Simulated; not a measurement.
The system is ZrS2.

```
Zr S
1.0
     3.69138    0.00000    0.00000
    -1.84569    3.19683    0.00000
     0.00000    0.00000    6.04108
Zr S
1 2
Cartesian
  0.0000 0.0000 0.0000
  0.0000 2.1312 1.4372
  1.8457 1.0656 4.6038
```

The cell is a database's computed one.

Program: an electronic-structure code. Alike in all runs: task band structure; potentials or basis all-electron LAPW, scalar-relativistic; no spin polarisation; cell as given; k mesh 8 × 8 × 5; smearing fermi-dirac 0.05 eV; basis error allowed 0.002 eV/atom.

Q: Order these runs on this cell by their pressure, lowest first.
A. level r2SCAN; cutoff (eV) 201
B. level LDA; cutoff (eV) 200
C. level PBEsol; cutoff (eV) 201

A: B (-4.5 GPa), C (-2.5 GPa), A (0.0 GPa).

Caveats: this functional lacks dispersion, which binds the layers, so the pressure and a relaxed spacing across them are unreliable (some runs).

Timing: 3 timed runs behind this (inputs of 3 atoms) took 13 to 14 s of wall time each, on 2 threads of Arm Neoverse V2. The hosts were shared, so the times are rough. The program was a development build.
